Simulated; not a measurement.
Crystal: Ti3Nb.

```
CELL_PARAMETERS angstrom
-1.97757 1.97757 4.49151
1.97757 -1.97757 4.49151
1.97757 1.97757 -4.49151
ATOMIC_POSITIONS crystal
Nb 0.00000 0.00000 0.00000
Ti 0.50000 0.50000 0.00000
Ti 0.25000 0.75000 0.50000
Ti 0.75000 0.25000 0.50000
```

The cell comes from a database or a generator and needn't be the stable form of this composition.

- Program: an electronic-structure code
- Task: relaxation of cell and atoms
- Functional: PBEsol
- Potentials or basis: built-in PAW
- Cutoff: 420 eV (not typed: the program's choice for these potentials)
- k mesh: 9 × 9 × 9
- Occupations: fermi-dirac, width 0.05 eV
- Spin: no spin polarisation

At the start: volume 17.57 Å³/atom.

How do energy, volume and symmetry change on relaxing?

It ends after 6 steps and the volume is 16.85 Å³/atom (-4.1 %); space group I4/mmm (No. 139, to 0.05 Å).

Step by step:
```tsv
step	energy change (eV)	largest force (eV/Å)	volume (Å³)
1	0.0000	0.0000	70.26
2	-0.0457	0.0000	67.68
3	-0.0462	0.0000	67.43
4	-0.0463	0.0000	67.42
5	-0.0464	0.0000	67.41
6	-0.0461	0.0000	67.41
```

Final structure:
```yaml
crystal:
  lattice:
    - [-1.95054, 1.95054, 4.42969]
    - [1.95054, -1.95054, 4.42969]
    - [1.95054, 1.95054, -4.42969]
  atoms:
    - { symbol: Nb, position: [0.00000, 0.00000, 0.00000] }
    - { symbol: Ti, position: [0.50000, 0.50000, 0.00000] }
    - { symbol: Ti, position: [0.25000, 0.75000, 0.50000] }
    - { symbol: Ti, position: [0.75000, 0.25000, 0.50000] }
```

Caveat: the plane-wave basis is chosen anew once the cell has moved, so the energies of steps on either side of that aren't comparable; the PAW data sets come from PBE, with cores solved anew for the run's functional, which leaves a small shift of forces and pressure.

The PBEsol cell relaxation behind this (4 atoms in its input) took 33 s of wall time on 2 threads of Intel Xeon Platinum 8259CL (Skylake/Cascade Lake), with a peak memory of 0.54 GiB. Command: `dft run input.yaml --threads 2 --pin off --max-ram 5632MiB --backend cpu --events-out ev --progress --plain --runs-dir out`. The host was shared, and the program was a development build.
